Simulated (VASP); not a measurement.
Runs of VASP 6.6.1 on MgAl2C2. Symmetry: P-3m1, No. 164, trigonal system. Conventional cell: a = 3.377 Å, b = 3.377 Å, c = 5.817 Å, α = 90.00°, β = 90.00°, γ = 120.00°. Around Al (site symmetry 3m) lie 4 C at 2.06 to 2.08 Å. Mg (site symmetry -3m) has 6 C at 2.49 Å as nearest neighbours. C (site symmetry 3m) is surrounded by 4 Al at 2.06 to 2.08 Å. 

```csv
task,level,potentials or basis,cell,cutoff (eV),smearing,optimiser,other keys,gap on the mesh (eV),pressure (GPa),largest force (eV/Å)
single point,rev-vdW-DF2,"VASP PAW PBE potentials, release 64 (Al, Mg, C_s)",as given,400,gaussian 0.01 eV,-,-,1.68,(a),3.11
relaxation of the atoms,revPBE+D3,"VASP PAW PBE potentials, release 64 (Al, Mg_pv, C)","atoms relaxed from: atoms moved at random, drawn with an rms of 0.05 Å",520,gaussian 0.1 eV,BFGS,LASPH = no,1.85,-2.5,0.01
single point,LDA,"VASP PAW LDA potentials, release 64 (Al, Mg, C)",as given,500,gaussian 0.02 eV,-,-,1.62,-3.7,(b)
relaxation of cell and atoms,PBE+D3,"VASP PAW PBE potentials, release 64 (Al, Mg, C_s)",relaxed,480,tetrahedron,-,-,1.83,0.0,-
```

Alike in all rows: no spin polarisation; k mesh 9 × 9 × 5.

**Question.** Estimate the missing entries.

**Answer.** (a) 1.4; (b) 3.01.

Caveats: an odd mesh through Γ misses points on the zone boundary, where band edges often lie; the PAW data sets were made with another functional, which shifts forces and pressure a little (some runs); forces of over 1 eV/Å show positions far from the minimum, so gaps and moduli don't describe the material at rest (some runs).

The runs don't all hold the same shells in valence.

Wall time of the runs with 5 atoms in the input: LDA single point, 16 s; rev-vdW-DF2 single point, 33 s; PBE+D3 cell relaxation, 48 s; revPBE+D3 relaxation, 17 min. They ran on one MPI rank of Intel Xeon 6975P-C (Granite Rapids). This isn't a like-for-like benchmark. The hosts were shared with other jobs, which can slow a run.
